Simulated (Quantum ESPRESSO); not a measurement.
The system is MnAu.

```
CELL_PARAMETERS angstrom
3.18872 0.00000 0.00000
0.00000 3.18872 0.00000
0.00000 0.00000 3.30986
ATOMIC_POSITIONS crystal
Au 0.00000 0.00000 0.00000
Mn 0.50000 0.50000 0.50000
```

The cell comes from a database or a generator and needn't be the stable form of this composition.

Base run:

```yaml
Program: Quantum ESPRESSO 7.5
Functional: PBEsol
Potentials_or_basis: GBRV 1.5 PBEsol
Cutoff: 612 eV
Density_cutoff: 4898 eV
k_mesh: 8 × 8 × 8
Occupations: fermi-dirac, width 0.05 eV
Spin: collinear spin, ferromagnetic start
Starting_moments: "[0.0, 4.0] μB"
Hubbard_terms: Au d U = 5 eV, Mn d U = 5 eV
```

Its results: band gap on the k mesh none (metal or under the smearing width); pressure 6.9 GPa; net moment 4.74 μB per cell; site moments Au +0.03; Mn +4.53 μB.

**Question.** After a change of settings the same cell gave: band gap on the k mesh none (metal or under the smearing width); pressure -4.4 GPa; net moment 4.32 μB per cell; site moments Au +0.07; Mn +4.14 μB. Which change was it?
A. hubbard terms from Au d U = 5 eV, Mn d U = 5 eV to Au d U = 1 eV, Mn d U = 1 eV
B. hubbard terms from Au d U = 5 eV, Mn d U = 5 eV to Au d U = 3 eV, Mn d U = 3 eV
C. hubbard terms from Au d U = 5 eV, Mn d U = 5 eV to none

**Answer.** A.

Caveats: the U is typed as a test and isn't derived for this compound.

Not every run made on this cell is shown here.

Wall time of the runs with 2 atoms in the input: PBEsol single point, 33 s; PBEsol+U single point (7 runs), 34 to 40 s each. They ran on 2 MPI ranks of Arm Neoverse V2. Each time covers all that its run computed. The hosts were shared with other jobs, which can slow a run.
